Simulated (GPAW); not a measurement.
# MgS3 (Pmm2) in GPAW: single point with LDA

Aim: the single point of MgS3 with LDA.

Everything below comes from runs of GPAW 26.7.0. Logs are shortened: lines on timing, memory, paths and dates and some standing lists are left out, and cuts for length are marked. The log counts tension as positive stress, the text compression.

**1. Starting point**

It takes space group Pmm2 (No. 25, orthorhombic). Conventional cell: a = 4.231 Å, b = 4.830 Å, c = 3.664 Å, α = 90.00°, β = 90.00°, γ = 90.00°. S (site symmetry mm2) is surrounded by 2 S at 2.44 Å and 2 Mg at 2.69 Å. S (site symmetry mm2) is surrounded by 2 S at 2.25 Å and 2 Mg at 2.56 Å. S (site symmetry mm2) has 4 S at 2.25 to 2.44 Å as nearest neighbours. Mg (site symmetry mm2) is surrounded by 6 S at 2.56 to 2.91 Å.

The cell comes from a database or a generator and needn't be the stable form of this composition.

**2. Single point, LDA**

File run.py:

```python
from ase import Atoms
from ase.dft.bandgap import bandgap
from ase.io import write
from ase.units import GPa
from gpaw import GPAW, PW

atoms = Atoms(['S', 'S', 'S', 'Mg'],
              cell=[[4.23063406, 0.0, 0.0],
                    [0.0, 4.83044563, 0.0],
                    [0.0, 0.0, 3.66443496]],
              scaled_positions=[[0.5, 0.5, 0.65472022],
                                [0.0, 0.0, 0.34525177],
                                [0.5, 0.0, 0.55686382],
                                [0.0, 0.5, 0.10983519]],
              pbc=True)

calc = GPAW(mode=PW(600),
            xc='LDA',
            kpts={'size': (5, 5, 6), 'gamma': True},
            occupations={'name': 'fermi-dirac', 'width': 0.05},
            nbands=26,
            maxiter=120,
            txt='gpaw.txt')
atoms.calc = calc
energy = atoms.get_potential_energy()
forces = atoms.get_forces()
stress = atoms.get_stress()
calc.write('gs.gpw')
write('result.traj', atoms)
print(f'Energy: {energy:.6f} eV')
print('Forces (eV/A):')
print(forces.round(4))
print('Stress (GPa):', (stress / GPa).round(3))
print('Fermi level:', round(calc.get_fermi_level(), 4), 'eV')
print(f'Gap: {bandgap(calc)[0]:.4f} eV, direct: {bandgap(calc, direct=True)[0]:.4f} eV')
```

Potentials or basis: the program's PAW data sets (release 1.2.1) made for this functional, pw.

Launch:

```bash
$ OMP_NUM_THREADS=1 python run.py
```

gpaw.txt:

```text
__  _  _
 | _ |_)|_||  |
 |__||  | ||/\| - 26.7.0

Input parameters:
  mode=PW(ecut=600.0),
  kpts=MonkhorstPack(size=(5, 5, 6), gamma=True),
  maxiter=120,
  nbands=26,
  occupations=Occupations(name='fermi-dirac', width=0.05),
  xc=XC(name='LDA')

Diagonalizing LCAO Hamiltonian
Converting LCAO to pw mode
    .---------.
   /|         |
  / |         |
 *  |  S      |
 |  |         |
 |  .-S-------.
 SMg         /
 |/         /
 *---------*

Atoms  # Å, Bohr magnetons
|   | symbol |        x |        y |        z |    initial magnetic moments |
|---|--------|----------|----------|----------|-----------------------------|
| 0 |      S | 2.115317 | 2.415223 | 2.399180 | ( 0.0000,  0.0000,  0.0000) |
| 1 |      S | 0.000000 | 0.000000 | 1.265153 | ( 0.0000,  0.0000,  0.0000) |
| 2 |      S | 2.115317 | 0.000000 | 2.040591 | ( 0.0000,  0.0000,  0.0000) |
| 3 |     Mg | 0.000000 | 2.415223 | 0.402484 | ( 0.0000,  0.0000,  0.0000) |

Unit cell  # Å
| periodic |        x |        y |        z |  lengths |    angles |
|----------|----------|----------|----------|----------|-----------|
|      yes | 4.230634 | 0.000000 | 0.000000 | 4.230634 | 90.000000 |
|      yes | 0.000000 | 4.830446 | 0.000000 | 4.830446 | 90.000000 |
|      yes | 0.000000 | 0.000000 | 3.664435 | 3.664435 | 90.000000 |

Number of symmetries: 4
Symmetry operations  # r_c * U_cc + t_c -> r_c
|   | kind |            matrix            |
|---|------|------------------------------|
| 0 |  E   |  1, 0, 0,  0, 1, 0,  0, 0, 1 |
| 1 |  σ   |  1, 0, 0,  0,-1, 0,  0, 0, 1 |
| 2 |  σ   | -1, 0, 0,  0, 1, 0,  0, 0, 1 |
| 3 |  C2  | -1, 0, 0,  0,-1, 0,  0, 0, 1 |

BZ-sampling:
  Number of BZ points: 150
  Number of IBZ points: 36

  Monkhorst-Pack size: [5, 5, 6]
  Monkhorst-Pack shift: [0.0, 0.0, 0.08333333333333333]

K-points  # in reciprocal-cell coordinates
|     |                                coordinates |     weight |
|-----|--------------------------------------------|------------|
|   0 | (  0.00000000,   0.00000000,   0.00000000) | 0.00666667 |
|   1 | (  0.00000000,   0.00000000,   0.16666667) | 0.01333333 |
|   2 | (  0.00000000,   0.00000000,   0.33333333) | 0.01333333 |
|   3 | (  0.00000000,   0.00000000,   0.50000000) | 0.00666667 |
|   4 | (  0.00000000,   0.20000000,   0.00000000) | 0.01333333 |
|   5 | (  0.00000000,   0.20000000,   0.16666667) | 0.02666667 |
|   6 | (  0.00000000,   0.20000000,   0.33333333) | 0.02666667 |
|   7 | (  0.00000000,   0.20000000,   0.50000000) | 0.01333333 |
|   8 | (  0.00000000,   0.40000000,   0.00000000) | 0.01333333 |
|   9 | (  0.00000000,   0.40000000,   0.16666667) | 0.02666667 |
| ... |                                            |            |
|  35 | (  0.40000000,   0.40000000,   0.50000000) | 0.02666667 |

Plane wave coefficients: 2518
Cutoff: 600.0 eV

Spin-components: 1 (collinear spins)
Bands:           26
Projectors:      20
Spin-degeneracy: 2
Datatype:        complex128

Parallelization:
  kpt:    1
  domain: 1
  band:   1

Density:
  Valence electrons: 28.0
  Components: 1
  Grid points: [24 28 21]
  Charge: 0.0  # |e|

Potential:
  Grid points: [24 28 21]

species:
  S:
    name:    Sulfur
    Z:       16.0
    valence: 6
    core:    10
    charge:  0.0  # [|e|]
    compensation charges:
      type: gauss
      rc: 0.24  # [Å]
      lmax: 2
    cutoffs:
      filter: 1.77  # [Å]
      core: 1.66  # [Å]
    projectors
    | kind |    occ | energy [eV] | rcut [Å] |
    |------|--------|-------------|----------|
    |   3s |  2.000 |     -17.278 |    0.974 |
    |   3p |  4.000 |      -7.106 |    0.979 |
    |    s |        |       9.933 |    0.974 |
    |    p |        |      20.105 |    0.979 |
    |    d |        |       0.000 |    0.900 |

    Using partial waves for S as LCAO basis

  Mg:
    name:    Magnesium
    Z:       12.0
    valence: 10
    core:    2
    charge:  0.0  # [|e|]
    compensation charges:
      type: gauss
      rc: 0.33  # [Å]
      lmax: 2
    cutoffs:
      filter: 1.86  # [Å]
      core: 0.54  # [Å]
    projectors
    | kind |    occ | energy [eV] | rcut [Å] |
    |------|--------|-------------|----------|
    |   2s |  2.000 |     -79.291 |    1.090 |
    |   3s |  2.000 |      -4.782 |    1.090 |
    |   2p |  6.000 |     -46.725 |    1.085 |
    |   3p |  0.000 |      -1.374 |    1.085 |
    |    d |        |       0.000 |    1.037 |

    Using partial waves for Mg as LCAO basis

Reference energy: -37900.981847  # eV

eigensolver:
  PPCG
  Converge bands: occupied
  niter=2

density mixing:
  MSR1-Mixer
  Pratt-step length: 0.05
  Maximum mixing coefficient: 0.75
  Old densities: 10
  SVD Regularization: 0.005
  Good broyden scale: 1.0
  Trust region scale: 1.0
  Backstep threshold: 4.0
  History deletion threshold: 6.0
  Fourier metric: weight=20.0, sigma=0.015

occupation numbers:
  Fermi-Dirac:
    width: 0.0500  # eV

poisson solver:
  ecut: 4800.0  # eV

xc functional:
  name: None

convergence criteria:
- Maximum [total energy] change in last 3 cyles: 0.0005 eV / valence electron
- Maximum integral of absolute [dens]ity change: 0.0001 electrons / valence electron
- Maximum integral of absolute [eigenst]ate change: 4e-08 eV^2 / valence electron
maximum number of iterations: 120

SCF iterations
|iter     | |      energy | eigst |  dens |
|---------|-|-------------|-------|-------|
|iter:   1| |  -18.088079 | +0.12 |       |
|iter:   2| |  -18.040029 | -1.99 | -1.17 |
|iter:   3| |  -17.768542 | -2.00 | -1.20 |
|iter:   4| |  -17.817605 | -2.31 | -1.70 |
|iter:   5| |  -17.733122 | -2.73 | -1.57 |
|iter:   6| |  -17.729677 | -4.50 | -2.20 |
|iter:   7| |  -17.729739c| -5.59 | -2.77 |
|iter:   8| |  -17.729797c| -6.42 | -3.26 |
|iter:   9| |  -17.729792c| -7.43c| -3.83 |
|iter:  10| |  -17.729791c| -7.63c| -4.48c|

Converged in 10 steps
Energy contributions relative to reference atoms: (reference = -37900.981847)

Energy contributions:
  Kinetic:          10.563046
  Coulomb:          -8.757463
  Zero:              0.249293
  External:          0.000000
  Xc:              -19.769870
  Entropy:          -0.029595
  Spinorbit:         0.000000
  ----------------------------
  Free energy:     -17.744589
  Extrapolated:    -17.729791

dipole moment: (-19.693725, -31.041287, -3.107557)  # |e|*Ang

Fermi level: 5.992
Eigenvalues  # (at kpt = [0.000, 0.000, 0.000])
| band index |      eig [eV] | occ [0-2] |
|------------|---------------|-----------|
|          0 |       -70.012 |     2.000 |
|        ... |               |           |
|          6 |        -3.854 |     2.000 |
|          7 |        -1.502 |     2.000 |
|          8 |        -1.487 |     2.000 |
|          9 |         2.935 |     2.000 |
|         10 |         3.208 |     2.000 |
|         11 |         3.321 |     2.000 |
[... 8 lines left out ...]
|         20 |        13.675 |     0.000 |
|         21 |        14.366 |     0.000 |
|        ... |               |           |
|         25 |        16.055 |     0.000 |

No gap
No difference between direct/indirect transitions

Forces  # eV/Ang
|       x |       y |        z |
|---------|---------|----------|
| 0.00000 | 0.00000 |  0.15402 |  # S    0
| 0.00000 | 0.00000 |  0.23782 |  # S    1
| 0.00000 | 0.00000 | -0.34623 |  # S    2
| 0.00000 | 0.00000 | -0.04582 |  # Mg   3

Stress tensor  # eV/Ang^3
|         x |        y |        z |
|-----------|----------|----------|
| -0.005828 | 0.000000 | 0.000000 |
|  0.000000 | 0.036512 | 0.000000 |
|  0.000000 | 0.000000 | 0.020534 |

# Writing to gs.gpw (mode='')
```

It took 42 s on 1 thread of Arm Neoverse V1, shared host; peak memory 0.2 GiB.

Results:

* Free energy: -17.7446 eV
* Pressure: -2.7 GPa
* Largest force: 0.346 eV/Å
* Band gap on the k mesh: none (metal or under the smearing width)

Forces on the atoms (eV/Å):
```
S    0.000  0.000  0.154
S    0.000  0.000  0.238
S    0.000  0.000 -0.346
Mg   0.000  0.000 -0.046
```

Levels at points of the mesh, in eV from the Fermi level:
```tsv
k point	band 12	band 13	band 14	band 15	band 16	band 17
(0.00, 0.00, 0.00)	-2.67	-2.22	-0.73	0.76	3.49	3.62
(0.00, 0.00, 0.50)	-3.04	-2.61	-1.68	1.63	2.90	3.21
```

Caveat: the cutoff is short for stress and forces, so pressures can be off by a GPa or more.
